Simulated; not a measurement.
**SrAg5: a hydrostatic pressure series**

An exercise on one series of results from a longer session: the logs are not shown, and one member is left open.

Method: DFT PBEsol, scalar-relativistic, plane waves, PAW.

1 further run of the same task is left out (set aside as unsound or not needed).

**The structure to begin with**

It takes space group P6/mmm (No. 191, hexagonal). Conventional cell: a = 5.601 Å, b = 5.601 Å, c = 4.598 Å, α = 90.00°, β = 90.00°, γ = 120.00°. Around Sr (site symmetry 6/mmm) lie 18 Ag at 3.23 to 3.62 Å. Around Ag (site symmetry -6m2) lie 9 Ag at 2.81 to 3.23 Å and 3 Sr at 3.23 Å. Around Ag (site symmetry mmm) lie 8 Ag at 2.80 to 2.81 Å.

As a file:

```xyz
6
Lattice="5.6013 0.0000 0.0000 -2.8006 4.8508 0.0000 0.0000 0.0000 4.5981" Properties=species:S:1:pos:R:3 pbc="T T T"
Sr    0.0000    0.0000    0.0000
Ag    0.0000    3.2339    0.0000
Ag    2.8006    1.6169    0.0000
Ag    2.8006    0.0000    2.2991
Ag    1.4003    2.4254    2.2991
Ag   -1.4003    2.4254    2.2991
```

This cell was relaxed beforehand with the same method: volume 20.82 Å³/atom, gap on the mesh none (metal).

The first run:

Contents of input.yaml:

```yaml
crystal:
  lattice:
    - [5.6194846607, 0.0, 0.0]
    - [-2.8097423303, 4.8666164724, 0.0]
    - [0.0, 0.0, 4.613073294]
  atoms:
    - { symbol: Sr, position: [0.0, 0.0, 0.0] }
    - { symbol: Ag, position: [0.3333333333, 0.6666666667, 0.0] }
    - { symbol: Ag, position: [0.6666666667, 0.3333333333, 0.0] }
    - { symbol: Ag, position: [0.5, 0.0, 0.5] }
    - { symbol: Ag, position: [0.5, 0.5, 0.5] }
    - { symbol: Ag, position: [0.0, 0.5, 0.5] }
basis:
  ecutwfc: 420
kpoints:
  mp_grid: { grid: [6, 6, 8] }
hamiltonian:
  xc: pbesol
scf:
  occupations: { method: gaussian, width: 0.1 }
output:
  forces: true
  stress: true
  eigenvalues: true
  write_density: true
  write_potential: true
  elf: true
  volumetric_format: npy
relax:
  adjacent_minimum: "off"
  f_tol: 0.008
  max_steps: 50
  cell: { stress_tol: 0.08, p_target: -1.0 }
```

Launch:

```bash
dft run input.yaml --threads 1 --pin off --max-ram 2560MiB --backend cpu --events-out ev --progress --plain --runs-dir out
```

Steps of the session up to this table: Relaxing at -1 GPa; Relaxing at 1 GPa; 4 GPa; Target pressure 12 GPa; 25 GPa; 50 GPa; Target pressure 90 GPa.

One of the session's tables, all rows but one given; the rest of the session is left out.

Lengths are those of the vectors of the cell that was run:

```
P (GPa)  V (Å³/atom)  a (Å)  b (Å)  c (Å)  ΔH (eV/atom)
     -1        21.10  5.629  5.629  4.614        -0.131
      0        20.82  5.601  5.601  4.598         0.000
      1            ?      ?      ?      ?             ?
      4        19.88  5.503  5.503  4.548         0.507
     12        18.56  5.364  5.364  4.470         1.465
     25        17.16  5.218  5.218  4.366         2.908
     50        15.48  5.028  5.028  4.243         5.444
     90        13.91  4.837  4.837  4.118         9.097
```

**Question.** Estimate the row for P (GPa) = 1.

Worked estimate for «V (Å³/atom)». A straight line through the neighbours (0, 20.82) and (4, 19.88) gives 20.82 + (19.88 − 20.82) × (1 − 0) / (4 − 0) = 20.59; a parabola fitted to 4 rows on both sides gives 20.57.

The run gave: V (Å³/atom): 20.56; a (Å): 5.574; b (Å): 5.574; c (Å): 4.584; ΔH (eV/atom): 0.129. In «V (Å³/atom)» the line misses by +0.03 and the parabola by +0.01.

ΔH is E + PV over the energy at zero pressure; a, b and c are the vectors of the computed cell. 

Timing: 8 timed runs behind this (inputs of 6 atoms) needed 53 s to 3.5 min of wall time each (median 79 s), on one thread of Arm Neoverse V1 or Arm Neoverse V2. Among them: PBEsol cell relaxation, 94 s. The hosts were shared, so the times are rough. The program was a development build.
